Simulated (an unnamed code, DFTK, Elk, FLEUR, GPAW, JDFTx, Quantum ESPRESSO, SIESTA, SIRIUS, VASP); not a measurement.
**TiO2: programs and potentials compared**

```xyz
6
Lattice="4.5998 0.0000 0.0000 0.0000 4.5998 0.0000 0.0000 0.0000 2.9592" Properties=species:S:1:pos:R:3 pbc="T T T"
Ti    0.0000    0.0000    1.4796
Ti    2.2999    2.2999    0.0000
O     1.3998    1.3998    1.4796
O     0.9001    3.6997    0.0000
O     3.6997    0.9001    0.0000
O     3.2000    3.2000    1.4796
```

The cell is a database's computed one, not the measured one.

Alike in all runs: task single point; functional PBEsol; k mesh 6 × 6 × 9; occupations fermi-dirac, width 0.05 eV; no spin polarisation; no spin-orbit coupling. Pressure is positive in compression and, in plane waves, holds the error of the finite cutoff.

```json
{"program and potentials": "SIRIUS, PseudoDojo 0.4.1 PBEsol standard (scalar relativistic)", "plane-wave cutoff (eV)": "1152", "notes": "-", "pressure (GPa)": "-3.33", "largest force (eV/Å)": "0.084"}
{"program and potentials": "JDFTx, PseudoDojo-SR-PBEsol-0.4.1-standard with smoothed tails", "plane-wave cutoff (eV)": "1143", "notes": "-", "pressure (GPa)": "-3.34", "largest force (eV/Å)": "0.085"}
{"program and potentials": "SIRIUS, all-electron FP-LAPW, apw+lo standard", "plane-wave cutoff (eV)": "-", "notes": "-", "pressure (GPa)": "-", "largest force (eV/Å)": "0.071"}
{"program and potentials": "Elk, all-electron APW+lo, large basis", "plane-wave cutoff (eV)": "-", "notes": "-", "pressure (GPa)": "-", "largest force (eV/Å)": "0.071"}
{"program and potentials": "DFTK, PseudoDojo SR PBEsol 0.4.1 standard (PBEsol)", "plane-wave cutoff (eV)": "1143", "notes": "-", "pressure (GPa)": "-3.35", "largest force (eV/Å)": "0.084"}
{"program and potentials": "FLEUR, all-electron, FLAPW", "plane-wave cutoff (eV)": "-", "notes": "-", "pressure (GPa)": "-", "largest force (eV/Å)": "0.073"}
{"program and potentials": "SIESTA, files PseudoDojo sr-pbesol-0.4.1-standard, DZP (energy shift 0.003 Ry; two zetas on semicore shells)", "plane-wave cutoff (eV)": "-", "notes": "atomic basis", "pressure (GPa)": "0.44", "largest force (eV/Å)": "0.007"}
{"program and potentials": "GPAW, PAW data sets generated for this functional", "plane-wave cutoff (eV)": "800", "notes": "-", "pressure (GPa)": "-1.42", "largest force (eV/Å)": "0.030"}
{"program and potentials": "unnamed code, all-electron LAPW, scalar-relativistic", "plane-wave cutoff (eV)": "-", "notes": "-", "pressure (GPa)": "-2.81", "largest force (eV/Å)": "0.070"}
{"program and potentials": "VASP, PBE PAW files O, Ti_sv, 520 eV", "plane-wave cutoff (eV)": "520", "notes": "potentials made for PBE", "pressure (GPa)": "-2.14", "largest force (eV/Å)": "0.047"}
{"program and potentials": "Quantum ESPRESSO, GBRV 1.5 PBEsol", "plane-wave cutoff (eV)": "612", "notes": "-", "pressure (GPa)": "-2.50", "largest force (eV/Å)": "0.061"}
```

Force on atom 3 (O), eV/Å:

```
                                        program and potentials      x      y      z
SIRIUS, PseudoDojo 0.4.1 PBEsol standard (scalar relativistic)  0.060  0.060  0.000
JDFTx, PseudoDojo-SR-PBEsol-0.4.1-standard with smoothed tails  0.060  0.060  0.000
                 SIRIUS, all-electron FP-LAPW, apw+lo standard  0.050  0.050  0.000
                         Elk, all-electron APW+lo, large basis  0.050  0.050  0.000
            DFTK, PseudoDojo SR PBEsol 0.4.1 standard (PBEsol)  0.060  0.060  0.000
                                    FLEUR, all-electron, FLAPW  0.051  0.051  0.000
             GPAW, PAW data sets generated for this functional  0.021  0.021  0.000
               unnamed, all-electron LAPW, scalar-relativistic  0.050  0.050  0.000
                          VASP, PBE PAW files O, Ti_sv, 520 eV  0.033  0.033  0.000
                             Quantum ESPRESSO, GBRV 1.5 PBEsol  0.043  0.043  0.000
```

The pressure spans -3.35 (DFTK, PseudoDojo SR PBEsol 0.4.1 standard (PBEsol)) to 0.44 GPa (SIESTA, files PseudoDojo sr-pbesol-0.4.1-standard, DZP (energy shift 0.003 Ry; two zetas on semicore shells)), with all-electron results at -2.81. The pressure on the cell as given of SIESTA, files PseudoDojo sr-pbesol-0.4.1-standard, DZP (energy shift 0.003 Ry; two zetas on semicore shells) lies far from the others; the cause wasn't traced. Rows in atomic bases carry the error of their basis and grid, which can be large.

Differences between rows come from potentials, basis sets and numerical settings, since the functional is the same but for its coding. Runs on potential files found faulty are left out.

Among the plane-wave and all-electron runs, every reported pressure is negative, so PBEsol would contract this cell. The force on oxygen acts along the one internal coordinate that rutile symmetry leaves free, away from the titanium in its own plane and towards the midpoint of the other two titanium neighbours.

The three plane-wave programs using PseudoDojo nearly coincide, yet their largest forces, 0.084 to 0.085 eV/Å, exceed the all-electron range of 0.070 to 0.073 eV/Å. This points to the potentials rather than the programs. GBRV, VASP and GPAW fall below that range. Across the plane-wave sets, stronger tension goes with a larger force, apart from a last-digit reversal within PseudoDojo. Both quantities probe the balance between Ti 3d–O 2p bonding and short-range repulsion, including that from the titanium semicore shell, so a small error in how a potential describes it probably shifts both together.

The all-electron agreement is well supported for forces, but the pressure reference rests on a single program.

Run times (inputs of 6 atoms): PBEsol single point in the unnamed code, 14 s on 4 threads. Each time covers all that its run computed. The hosts were shared, so the times are rough. The unnamed code was a development build. Quantum ESPRESSO was version 7.5.
